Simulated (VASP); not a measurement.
Wanted: the native input for a VASP 6.6.1 run.

- Task: electric field gradients
- Functional: PBE
- Potentials or basis: VASP PAW PBE potentials, release 64 (Zr_sv, H)
- Cutoff: 520 eV
- k mesh: 9 × 9 × 6
- Occupations: fermi-dirac, width 0.02 eV
- Spin: no spin polarisation
- Dipole correction: no
- Further INCAR settings: ALGO = Normal; EDIFF = 1e-08; NBANDS = 21

The structure of ZrH lies in POSCAR:

```
ZrH
1.0
    3.2427916985      0.0000000000      0.0000000000
    0.0000000000      3.2427916985      0.0000000000
    0.0000000000      0.0000000000      4.9480000000
Zr H
2 2
Direct
    0.0000000000      0.5000000000      0.0000000000
    0.5000000000      0.0000000000      0.5000000000
    0.0000000000      0.0000000000      0.7500000000
    0.0000000000      0.0000000000      0.2500000000
```

These files were run (other wordings do the same):

INCAR

```
PREC = Accurate
ENCUT = 520
EDIFF = 1E-8
ISMEAR = -1
SIGMA = 0.02
LREAL = F
LASPH = T
NELM = 100
ALGO = Normal
ISIF = 2
LWAVE = F
LCHARG = F
GGA = PE
LEFG = T
NBANDS = 21
```

KPOINTS

```
Automatic mesh
0
Gamma
  9 9 6
```

Potentials or basis: VASP PAW PBE potentials, release 64 (Zr_sv, H).

The run is started by

```console
$ cat potpaw_PBE.64/Zr_sv/POTCAR potpaw_PBE.64/H/POTCAR > POTCAR
$ mpirun -np 1 vasp_std > vasp.out
```

It gave:

- Pressure: 1.0 GPa
- Band gap on the k mesh: none (metal or under the smearing width)

Wall time 45 s on 1 thread of Intel(R) Xeon(R) Platinum 8488C (Sapphire Rapids), on a shared host, peak memory 0.19 GiB.
